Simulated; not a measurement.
# GaAs: the cost of one run

Method: DFT LDA, scalar-relativistic, plane waves, PAW.

**1. The system as given**

Symmetry: F-43m, No. 216, cubic system. The conventional cell has a = 5.603 Å, b = 5.603 Å, c = 5.603 Å, α = 90.00°, β = 90.00°, γ = 90.00°. Ga (site symmetry -43m) has 4 As at 2.43 Å as nearest neighbours. As (site symmetry -43m) has 4 Ga at 2.43 Å as nearest neighbours.

Structure file:

```
CELL_PARAMETERS angstrom
0.00000 2.80139 2.80139
2.80139 0.00000 2.80139
2.80139 2.80139 0.00000
ATOMIC_POSITIONS crystal
Ga 0.00000 0.00000 0.00000
As 0.75000 0.75000 0.75000
```

It is the result of an earlier relaxation at this level (volume 21.98 Å³/atom; gap on the mesh: 0.49 eV).

**2. The scan**

The energy is mapped over two homogeneous strains; x, y and z are the crystal's own axes (z along the conventional c), which in the input's Cartesian frame point along (1.00, 0.00, 0.00), (0.00, 0.00, -1.00), (0.00, 1.00, 0.00).

The axes are (1) strain +e along x and -e along y: 7 values from −15 to 15 %; (2) strain +e along z and -e/2 along x and y: 7 values from −15 to 15 %.

Nothing else is relaxed (symmetry fixes all fractional coordinates). Energies count from the relaxed crystal. Points are written as (first, second).

**3. The run at (−10 %, −15 %)**

Contents of input.yaml:

```yaml
crystal:
  lattice:
    - [0.0, 2.3811834689, 3.2916359717]
    - [2.7313575084, 0.0, 3.2916359717]
    - [2.7313575084, 2.3811834689, 0.0]
  atoms:
    - { symbol: Ga, position: [0.0, 0.0, 0.0] }
    - { symbol: As, position: [0.75, 0.75, 0.75] }
basis:
  ecutwfc: 420
kpoints:
  mp_grid: { grid: [10, 10, 10] }
hamiltonian:
  xc: lda
  pseudopotentials: { kind: paw, paw: { folder: soft_1 } }
scf:
  occupations: { method: gaussian, width: 0.05 }
output:
  forces: true
  stress: true
  eigenvalues: true
```

Run with:

```sh
$ dft run input.yaml --threads 1 --pin off --max-ram 2048MiB --backend cpu --events-out ev --progress --plain --runs-dir out
```

Q: Estimate wall time and peak memory on 1 thread of Arm Neoverse N1, shared host.

About 25 s, with a peak of 0.41 GiB.
